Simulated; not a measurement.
input.yaml

```yaml
crystal:
  lattice:
    - [5.9180102051, 0.0, 0.0]
    - [0.0, 6.6489380215, 0.0]
    - [0.0, 0.0, 3.1876213003]
  atoms:
    - { symbol: Sb, position: [0.1811254042, 0.3577749128, 0.0] }
    - { symbol: Sb, position: [0.8188745958, 0.6422250872, 0.0] }
    - { symbol: Sb, position: [0.6811254042, 0.1422250872, 0.5] }
    - { symbol: Sb, position: [0.3188745958, 0.8577749128, 0.5] }
    - { symbol: Os, position: [0.0, 0.0, 0.0] }
    - { symbol: Os, position: [0.5, 0.5, 0.5] }
basis:
  ecutwfc: 420
kpoints:
  mp_grid: { grid: [6, 6, 12] }
hamiltonian:
  xc: lda
scf:
  occupations: { method: gaussian, width: 0.02 }
  n_extra_bands: 24
output:
  forces: false
  stress: false
  eigenvalues: true
  optics: { e_range: [0, 14], sigma: 0.1, nscf_kmesh: { grid: [9, 9, 18] } }
checkpoint:
  read: start.run
  write: ck
  compress: false
  write_wavefunctions: false
  write_every: 100000
```

Run as
```bash
dft run input.yaml --threads 1 --pin off --max-ram 2560MiB --backend cpu --events-out ev --progress --plain --runs-dir out
```

Level of theory: DFT LDA, scalar-relativistic, plane waves, PAW.

Abridged output (iterations and final results):

```
SCF iter   1: F=—  HF=-47580.399619 eV  |F-HF|=—  |Δ(HF+E_count)|=         —  Δρ=1.72e-6  dr2=2.46e-9  ethr=6.69e-8  ⟨swp⟩=8.1  Hψ=57560  notcnv=0  defer=12
SCF iter   2: F=—  HF=-47580.399621 eV  |F-HF|=—  |Δ(HF+E_count)|=   1.71e-6  Δρ=9.08e-7  dr2=7.83e-10  ethr=2.68e-12  ⟨swp⟩=3.2  Hψ=15261  notcnv=0  defer=10
SCF iter   3: F=—  HF=-47580.399621 eV  |F-HF|=—  |Δ(HF+E_count)|=  9.46e-11  Δρ=2.53e-7  dr2=7.98e-11  ethr=1.00e-12  ⟨swp⟩=2.1  Hψ=10224  notcnv=0  defer=10
SCF iter   4: F=-47580.399621 eV  HF=-47580.399621 eV  |F-HF|=1.46e-11  |Δ(HF+E_count)|=  4.37e-11  Δρ=8.49e-8  dr2=8.39e-12  ethr=1.00e-12  ⟨swp⟩=5.3  Hψ=25876  notcnv=0
SCF 1 converged in 4 iterations: F = -47580.399621 eV  dr2 = 8.39e-12
SCF converged after 4 iterations
Free energy (F): -47580.399621 eV
Harris-Foulkes:  -47580.399621 eV  (|F-HF|=1.46e-11)
Internal energy: -47580.399621 eV  (E = F + TS)
E sigma→0 (E₀):  -47580.399621 eV
Fermi energy:    15.202175 eV
--- Per-component energies (eV) ---
  E_band       = -792.770876
  E_kinetic    = 1975.539851
  E_local      = -7973.160258  (includes V_loc(G=0)·N_el)
  E_nonlocal   = 1483.405357
  E_hartree    = 3557.697491
  E_xc         = -1087.146282
  E_vxc        = -964.561882  (∫ρ·V_xc dr)
  E_paw        = -35211.630002  (= ΣΔE_a)
  E_vpaw       = -2429.388696  (= ΣTr[D̂ρ^β])
  E_aug_tail   = -0.000152  (compensation charges beyond the density's cutoff)
  E_ewald      = -10328.066387
  E_core_change = 2.960762  (= ΣΔE_core)
  E_smearing   =  0.000000  (= −TS)
--- Band table (eV; the first three rows and the last of 112) ---
  k-point 0: bands = ["-70.3450", "-70.3449", "-29.8610", "-29.8605", "-29.8476", "-29.8469", "-29.6259", "-29.6250", "-13.6971", "-13.6897", "-13.6108", "-13.6091", "-13.5860", "-13.5693", "-13.5494", "-13.5381", "-13.5302", "-13.5255", "-13.5065", "-13.5036", "-13.4978", "-13.4961", "-13.4887", "-13.4858", "-13.4615", "-13.4408", "-13.4213", "-13.4074", "2.1854", "4.4338", "5.4538", "5.8798", "8.4151", "9.4247", "10.5774", "11.5404", "11.7095", "12.1729", "12.3838", "13.1007", "13.2669", "13.3172", "13.8500", "14.5577", "14.5950", "14.5972", "17.2239", "17.5320", "18.4750", "18.9717", "19.5050", "20.4500", "20.4829", "22.0602", "22.3668", "22.7514", "23.5623", "24.0477", "24.4378", "24.631 ...
  k-point 1: bands = ["-70.3448", "-70.3447", "-29.8603", "-29.8598", "-29.8548", "-29.8540", "-29.6252", "-29.6244", "-13.6900", "-13.6828", "-13.6020", "-13.6004", "-13.5893", "-13.5730", "-13.5506", "-13.5354", "-13.5327", "-13.5231", "-13.5067", "-13.5048", "-13.5009", "-13.4974", "-13.4924", "-13.4873", "-13.4606", "-13.4404", "-13.4209", "-13.4077", "2.2938", "4.5284", "5.5252", "5.9379", "8.5576", "9.5120", "10.7031", "11.4231", "11.7801", "12.0481", "12.3532", "13.1206", "13.3821", "13.3978", "13.8327", "14.3891", "14.4843", "14.5638", "16.5357", "17.5819", "18.5002", "18.6492", "19.1643", "20.5063", "20.7024", "21.0234", "21.2114", "23.2649", "23.6582", "24.5850", "24.7734", "25.129 ...
  k-point 2: bands = ["-70.3442", "-70.3441", "-29.8743", "-29.8737", "-29.8584", "-29.8580", "-29.6235", "-29.6227", "-13.6715", "-13.6650", "-13.5976", "-13.5829", "-13.5778", "-13.5766", "-13.5537", "-13.5389", "-13.5272", "-13.5162", "-13.5117", "-13.5092", "-13.5043", "-13.5023", "-13.5021", "-13.4901", "-13.4581", "-13.4397", "-13.4196", "-13.4086", "2.6158", "4.8043", "5.7336", "6.1058", "8.9725", "9.7657", "11.0341", "11.1406", "11.7926", "12.0035", "12.0984", "13.1143", "13.5328", "13.5666", "13.7574", "14.0230", "14.2175", "14.4110", "15.6287", "17.2375", "17.5469", "18.3420", "19.3486", "19.9186", "19.9490", "20.3392", "21.3004", "22.0714", "23.5675", "24.5089", "24.8707", "24.975 ...
  k-point 111: bands = ["-70.3417", "-70.3417", "-29.9536", "-29.9536", "-29.8504", "-29.8504", "-29.6161", "-29.6161", "-13.6220", "-13.6220", "-13.6074", "-13.6074", "-13.5807", "-13.5807", "-13.5368", "-13.5368", "-13.5303", "-13.5303", "-13.4976", "-13.4976", "-13.4819", "-13.4819", "-13.4677", "-13.4677", "-13.4406", "-13.4406", "-13.4175", "-13.4175", "5.6213", "5.6213", "7.1276", "7.1276", "9.4907", "9.4907", "9.5327", "9.5327", "11.8138", "11.8138", "11.9641", "11.9641", "13.3059", "13.3059", "13.4152", "13.4152", "15.0482", "15.0482", "16.1495", "16.1495", "17.4431", "17.4431", "18.6371", "18.6371", "19.9208", "19.9208", "20.0327", "20.0327", "20.8404", "20.8404", "22.2583", "22.258 ...
```

The run converged.

Time: 3.3 min on 1 thread of AMD EPYC 9R45 96-Core Processor (Zen 5), on a shared host, peak memory 1.5 GiB.

The run starts from the saved density of an earlier one, so iterations and time are fewer than from atoms.

Spin–orbit coupling is left out, which can shift energies with elements as heavy as these.